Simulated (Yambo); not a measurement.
Input of a Yambo 5.3.0 run:

The input optics2.in:

```
optics
chi
tddft
Chimod= "ALDA"
% BndsRnXd
 1 | 37 |
%
NGsBlkXd= 1 Ry
% LongDrXd
 1 | 1 | 1 |
%
% QpntsRXd
 1 | 1 |
%
% EnRngeXd
 0 | 10 | eV
%
% DmRngeXd
 0.1 | 0.1 | eV
%
ETStpsXd= 200
FxcGRLc= 1 Ry
VXCRLvcs= 1 Ry
```

scf.in

```
&CONTROL
  calculation = 'scf'
  prefix = 'pwscf'
  outdir = './tmp'
  pseudo_dir = './pseudo'
/
&SYSTEM
  ibrav = 0
  nat = 3
  ntyp = 2
  ecutwfc = 58
  nbnd = 19
  occupations = 'smearing'
  smearing = 'fd'
  degauss = 0.00367493
  force_symmorphic = .true.
/
&ELECTRONS
  conv_thr = 6d-10
  electron_maxstep = 120
  mixing_beta = 0.5
/
ATOMIC_SPECIES
Hf   178.4900 Hf.upf
S     32.0600 S.upf
CELL_PARAMETERS angstrom
   3.6396641800    0.0000000000    0.0000000000
  -1.8198320900    3.1520416411    0.0000000000
   0.0000000000    0.0000000000    6.0555624700
ATOMIC_POSITIONS crystal
Hf     0.0000000000    0.0000000000    0.0000000000
S      0.3333333333    0.6666666667    0.2360479500
S      0.6666666667    0.3333333333    0.7639520500
K_POINTS automatic
15 15 8 0 0 0
```

The input nscf.in:

```
&CONTROL
  calculation = 'nscf'
  prefix = 'pwscf'
  outdir = './tmp'
  pseudo_dir = './pseudo'
/
&SYSTEM
  ibrav = 0
  nat = 3
  ntyp = 2
  ecutwfc = 58
  nbnd = 37
  occupations = 'fixed'
  force_symmorphic = .true.
/
&ELECTRONS
  conv_thr = 1d-08
  diago_full_acc = .true.
  diago_thr_init = 1d-06
/
ATOMIC_SPECIES
Hf   178.4900 Hf.upf
S     32.0600 S.upf
CELL_PARAMETERS angstrom
   3.6396641800    0.0000000000    0.0000000000
  -1.8198320900    3.1520416411    0.0000000000
   0.0000000000    0.0000000000    6.0555624700
ATOMIC_POSITIONS crystal
Hf     0.0000000000    0.0000000000    0.0000000000
S      0.3333333333    0.6666666667    0.2360479500
S      0.6666666667    0.3333333333    0.7639520500
K_POINTS automatic
15 15 8 0 0 0
```

Potentials or basis: PseudoDojo 0.4.1 SR PBEsol standard.

Run with:

```bash
$ OMP_NUM_THREADS=1 pw.x -in scf.in > scf.out
$ OMP_NUM_THREADS=1 pw.x -in nscf.in > nscf.out
$ cd tmp/pwscf.save; p2y; mv SAVE ../..; cd ../..
$ OMP_NUM_THREADS=1 yambo
$ OMP_NUM_THREADS=1 yambo -F optics2.in -J optics2 -C optics2_out
```

(1) What does it give for the absorption peak?

(2) What does it give for the electronic dielectric constant along the field?

(3) What does it give for the electronic dielectric constant along the field, independent particles?

(4) Estimate the band gap on the k mesh, mean-field level.

Results:

(1) 2.51 eV.

(2) 8.65.

(3) 9.53.

(4) 1.13 eV, indirect (least direct gap 1.87 eV).

Caveat: the LDA kernel is used on GGA states, which is inconsistent by a few percent; these spectra lack excitons; spin-orbit coupling is left out, which moves the levels of the heavy elements; an odd mesh through Γ misses points on the zone boundary, where band edges often lie.

The gap isn't set beside the measured one, since this odd mesh misses points on the zone boundary.

A run of the Yambo calculation behind this (3 atoms in its input) needed 23 s of wall time on one thread of Intel Xeon 6975P-C (Granite Rapids). The host was shared, so the time is rough. The ground-state run before it isn't counted.
